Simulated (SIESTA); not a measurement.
## SnP under changes of volume

One of the cells (22.328 Å³/atom); the others are scaled copies at fixed shape and fractional positions:

```
CELL_PARAMETERS angstrom
3.98230 0.00000 0.00000
1.99115 3.44877 0.00000
1.99115 1.14959 3.25153
ATOMIC_POSITIONS crystal
Sn 0.50000 0.50000 0.50000
P 0.00000 0.00000 0.00000
```

The cell comes from a database or a generator and needn't be the stable form of this composition.

```yaml
Program: SIESTA 5.4.2
Functional: LDA
Potentials_or_basis: PseudoDojo 0.4 standard (PBE files, fully relativistic)
Basis: TZP (energy shift 0.005 Ry)
Grid_cutoff: 500 Ry
Energy_shift: 0.005 Ry
k_mesh: 6 × 6 × 6
Occupations: fermi-dirac, width 0.05 eV
Spin: non-collinear spin, random start, spin-orbit coupling
Starting_moments: "[[0.341, 0.009, -0.227], [0.0, 0.0, -0.0]] μB"
```

```tsv
volume (Å³/atom)	energy over the lowest point (meV/atom)	pressure (GPa)
20.989	0.00	-0.3
21.435	3.56	-2.1
21.882	?	?
22.328	23.09	-4.8
22.775	38.13	-5.9
23.221	56.10	-6.9
23.668	76.90	-7.8
```

Q: What does the run at 21.882 Å³/atom give?

A: Energy over the lowest point 11.43 meV/atom; pressure -3.4 GPa.

Worked out: A Birch-Murnaghan fit of order 3 (a polynomial in V^(-2/3)) to the other rows has its minimum at 20.87 Å³/atom, just outside them, with B0 = V·E''(V) = 83 GPa and B' = 4.4. It gives 11.44 meV/atom at 21.882 Å³/atom, against the run's 11.43, and -dE/dV = -3.5 GPa, against -3.4.

Energies are extrapolated to zero smearing.

Caveats: semicore shells carry a single zeta, which can move pressures by several GPa and volumes by a few percent; the potentials were made for another functional, which shifts forces and pressure; the basis of atomic orbitals isn't converged, which shifts pressures, moduli and gaps.

Run times: 7 timed runs behind this (LDA single point with spin-orbit coupling; inputs of 2 atoms) needed 68 to 87 s of wall time each (median 76 s), on one thread of Arm Neoverse V2. Launch command of the longest: `siesta SnP.fdf > SnP.out 2>&1`. The hosts were shared, so the times are rough.
